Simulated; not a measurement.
# Run, ScCuO2

Input file of the program:

```yaml
crystal:
  lattice:
    - [3.25255947, 0.0, 0.0]
    - [-3.25255947, 5.63359229, 0.0]
    - [0.0, 0.0, 11.52676677]
  atoms:
    - { symbol: Cu, position: [0.3333, 0.33335, 0.25] }
    - { symbol: Cu, position: [0.3333, 0.83335, 0.25] }
    - { symbol: Cu, position: [0.6666, 0.16665, 0.75] }
    - { symbol: Cu, position: [0.6666, 0.66665, 0.75] }
    - { symbol: Sc, position: [0.0, 0.0, 0.0] }
    - { symbol: Sc, position: [0.0, 0.5, 0.0] }
    - { symbol: Sc, position: [0.0, 0.0, 0.5] }
    - { symbol: Sc, position: [0.0, 0.5, 0.5] }
    - { symbol: O, position: [0.3333, 0.33335, 0.08953] }
    - { symbol: O, position: [0.3333, 0.83335, 0.08953] }
    - { symbol: O, position: [0.6666, 0.16665, 0.58953] }
    - { symbol: O, position: [0.6666, 0.66665, 0.58953] }
    - { symbol: O, position: [0.3333, 0.33335, 0.41047] }
    - { symbol: O, position: [0.3333, 0.83335, 0.41047] }
    - { symbol: O, position: [0.6667, 0.1667, 0.91047] }
    - { symbol: O, position: [0.6667, 0.6667, 0.91047] }
kpoints:
  mp_grid: { grid: [6, 3, 2], shift: [0, 0, 0] }
magnetization:
  spin_polarized: true
scf:
  occupations: { method: fermi_dirac }
  lower_state_search: "off"
  max_iter: 200
hamiltonian:
  pseudopotentials: { kind: paw }
  xc: pbe
  hubbard:
    projectors: all-electron-ortho-atomic
    sites: [{ species: Cu, l: d, u_eff: 2.57 }]
basis:
  ecutwfc: 420
  fft_grid_basis: typed
output:
  forces: true
  stress: true
  eigenvalues: true
  bader: true
  populations: true
  elf: true
  write_potential: true
  volumetric_format: npy
  dos:
    e_range: [-12, 8]
    de: 0.05
    projected: { site_lists: { Cu: [Cu], O: [O], Sc: [Sc] } }
checkpoint:
  read: saved_state
```

The saved state is an earlier solution for the same cell, perhaps on another mesh. The state carries no moments; the state need not be the lowest.

Parts of the output:

```
SCF iter   1: F=—  Δρ=4.14e-3  dr2=1.04e-2  dr2_m=0.00e0  M=0.000 μB ∫|m|=0.000 μB
SCF iter   2: F=—  Δρ=2.97e-3  dr2=4.74e-3  dr2_m=0.00e0  M=0.000 μB ∫|m|=0.000 μB
SCF iter   3: F=—  Δρ=1.24e-3  dr2=1.61e-3  dr2_m=0.00e0  M=0.000 μB ∫|m|=0.000 μB
SCF iter   4: F=—  Δρ=1.57e-4  dr2=8.37e-5  dr2_m=0.00e0  M=0.000 μB ∫|m|=0.000 μB
SCF iter   5: F=—  Δρ=5.50e-5  dr2=1.89e-5  dr2_m=0.00e0  M=0.000 μB ∫|m|=0.000 μB
SCF iter   6: F=—  Δρ=1.78e-5  dr2=3.74e-6  dr2_m=0.00e0  M=0.000 μB ∫|m|=0.000 μB
SCF iter   7: F=—  Δρ=9.12e-6  dr2=5.73e-7  dr2_m=0.00e0  M=0.000 μB ∫|m|=0.000 μB
SCF iter   8: F=—  Δρ=7.03e-6  dr2=3.06e-7  dr2_m=0.00e0  M=0.000 μB ∫|m|=0.000 μB
SCF iter   9: F=-39600.0826 eV  Δρ=1.75e-6  dr2=2.35e-8  dr2_m=0.00e0  M=0.000 μB ∫|m|=0.000 μB
Magnetization: 0.0000 μB (84.0000 up, 84.0000 down)
Absolute magnetization: 0.0000 μB (∫|ρ↑−ρ↓|)
Spin contamination: 0.0000 ħ² per cell (⟨S²⟩ above its minimum at these occupations)
Per-site moments (μB) at R_I (Å): [(0.0, 0.7630), (0.0, 0.7630), (0.0, 0.7630), (0.0, 0.7630), (0.0, 0.8838), (0.0, 0.8838), (0.0, 0.8838), (0.0, 0.8838), (0.0, 0.7630), (0.0, 0.7630), (0.0, 0.7630), (0.0, 0.7630), (0.0, 0.7630), (0.0, 0.7630), (0.0, 0.7630), (0.0, 0.7630)]
Free energy (F): -39600.0826 eV
Harris-Foulkes:  -39600.0826 eV  (|F-HF|=1.93e-8)
Internal energy: -39600.0826 eV  (E = F + TS)
E sigma→0 (E₀):  -39600.0826 eV
Entropy (-TS):    0.0000 eV (-0.000 meV/atom)
Fermi energy:    9.9766 eV
--- Per-component energies (eV) ---
  E_band       = -2613.4346
  E_kinetic    = 3650.0518
  E_local      = -26746.9011  (includes V_loc(G=0)·N_el)
  E_nonlocal   = 2289.8308
  E_hartree    = 11283.7428
  E_xc         = -1365.4438
  E_vxc        = -1731.2453  (∫ρ·V_xc dr)
  E_hubbard    = 1.3352  (on-site DFT+U / exact-exchange correction)
  E_vhub       = -47.2195  (the Hubbard potential's part of the band-sum identity)
  E_paw        = -11758.5187  (= ΣΔE_a)
  E_vpaw       = -2595.4798  (= ΣTr[D̂ρ^β])
  E_aug_tail   = 0.0209  (compensation charges beyond the density's cutoff)
  E_ewald      = -16954.2004
  E_smearing   =  0.0000  (= −TS)
--- Forces (eV/Å), atoms counted from 1 ---
  atom   1  Cu     0.0000     0.0000     0.0000
  atom   2  Cu     0.0000     0.0000     0.0000
  atom   3  Cu     0.0002     0.0004     0.0000
  atom   4  Cu     0.0002     0.0004     0.0000
  atom   5  Sc    -0.0004     0.0008     0.0000
  atom   6  Sc    -0.0004     0.0008     0.0000
  atom   7  Sc    -0.0009     0.0000     0.0000
  atom   8  Sc    -0.0009     0.0000     0.0000
  atom   9  O      0.0008     0.0000    -0.2743
  atom  10  O      0.0008     0.0000    -0.2743
  atom  11  O      0.0004     0.0006    -0.2743
  atom  12  O      0.0004     0.0006    -0.2743
  atom  13  O      0.0004    -0.0007     0.2743
  atom  14  O      0.0004    -0.0007     0.2743
  atom  15  O     -0.0005    -0.0009     0.2743
  atom  16  O     -0.0005    -0.0009     0.2743
--- Stress (GPa, compression-positive) ---
       -1.7491      -0.0004       0.0018
       -0.0004      -1.7493       0.0032
        0.0018       0.0031      -0.9967
  P = ⅓ Tr σ = -1.4984 GPa (-14.984 kbar)
--- Löwdin populations: 16 sites ---
  site symbol       q [e]    m [muB]
     0     Cu     18.4229     0.0000
     1     Cu     18.4229     0.0000
     2     Cu     18.4229     0.0000
     3     Cu     18.4229     0.0000
     4     Sc      9.8313     0.0000
     5     Sc      9.8313     0.0000
     6     Sc      9.8313     0.0000
     7     Sc      9.8313     0.0000
     8      O      6.8055     0.0000
     9      O      6.8055     0.0000
    10      O      6.8055     0.0000
    11      O      6.8055     0.0000
    12      O      6.8055     0.0000
    13      O      6.8055     0.0000
    14      O      6.8055     0.0000
    15      O      6.8055     0.0000
  spilling = 0.0032 (of n_electrons = 168.0000)
--- Bader charges: 16 sites ---
  site symbol  charge [e]  shift [e]    m [muB]
     0     Cu      0.5373     0.0052     0.0000
     1     Cu      0.5373     0.0052     0.0000
     2     Cu      0.5373     0.0052     0.0000
     3     Cu      0.5373     0.0052     0.0000
     4     Sc      2.0373     0.0005     0.0000
     5     Sc      2.0373     0.0005     0.0000
     6     Sc      2.0373     0.0005     0.0000
     7     Sc      2.0372     0.0005     0.0000
     8      O     -1.2873     0.0028     0.0000
     9      O     -1.2873     0.0028     0.0000
    10      O     -1.2873     0.0028     0.0000
    11      O     -1.2873     0.0028     0.0000
    12      O     -1.2873     0.0028     0.0000
    13      O     -1.2873     0.0028     0.0000
    14      O     -1.2873     0.0028     0.0000
    15      O     -1.2873     0.0028     0.0000
```

Origin: a database entry at a rescaled volume. Caveats: the input typed no starting moments.

The run behind this (16 atoms in its input) took 1.7 min of wall time on 2 threads (processor not recorded). The program was a development build.
